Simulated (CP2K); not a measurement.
Runs of CP2K 2026.2 on FeO (Wuestite). The structure is cubic, space group Fm-3m (No. 225). The conventional cell has a = 4.311 Å, b = 4.311 Å, c = 4.311 Å, α = 90.00°, β = 90.00°, γ = 90.00°. Around Fe (site symmetry m-3m) lie 6 O at 2.16 Å. O (site symmetry m-3m) has 6 Fe at 2.16 Å as nearest neighbours. 

```tsv
task	level	potentials or basis	cell	smearing	EPS_DEFAULT	NGRIDS	CUTOFF of the grids	points a segment of the path (NPOINTS)	bands added on the path	pressure (GPa)	moment (μB)
single point	PBEsol	POTENTIAL_UZH Fe GTH-PBE-q16, O GTH-PBE-q6; TZVP-MOLOPT-PBE-GTH basis	as given	fermi-dirac 0.05 eV	1.0E-10	5	600 Ry	-	-	-7.6	4.00
single point	PBEsol	POTENTIAL_UZH Fe GTH-PBE-q16, O GTH-PBE-q6; TZVP-MOLOPT-PBE-GTH basis	atoms moved at random, drawn with an rms of 0.05 Å	fermi-dirac 0.05 eV	1.0E-10	5	600 Ry	-	-	-7.1	4.00
band structure	PBEsol	POTENTIAL_UZH Fe GTH-PBE-q16, O GTH-PBE-q6; TZVP-MOLOPT-PBE-GTH basis	as given	fermi-dirac 0.0259 eV	1.0E-9	5	600 Ry	6	4	-7.7	4.00
band structure	r2SCAN	POTENTIAL_UZH Fe GTH-SCAN-q16, O GTH-SCAN-q6; TZVP-MOLOPT-SCAN-GTH basis	as given	fermi-dirac 0.01 eV	1.0E-10	4	850 Ry	8	6	(a)	4.00
```

Alike in all rows: spin collinear, ferromagnetic start; k mesh 11 × 11 × 11.

Problem. Fill in the values left out.

Solution. (a) -6.7.

Caveats: the basis of atomic orbitals isn't converged, which shifts pressures, moduli and gaps; a cell with one magnetic atom can't hold antiferromagnetic order, which such compounds often take; the potentials were made for another functional, which shifts forces and pressure (some runs).

Wall time of the runs with 2 atoms in the input: PBEsol band structure, 2.4 min; PBEsol single point (2 runs), 2.7 to 5.8 min each; r2SCAN band structure, 5.1 min. They ran on one thread of Arm Neoverse V2. Launch command of the longest: `OMP_NUM_THREADS=1 cp2k.psmp -i feo_scf.inp -o feo_scf.out`. The times give a sense of scale, and aren't a controlled comparison. The hosts were shared, so the times are rough.
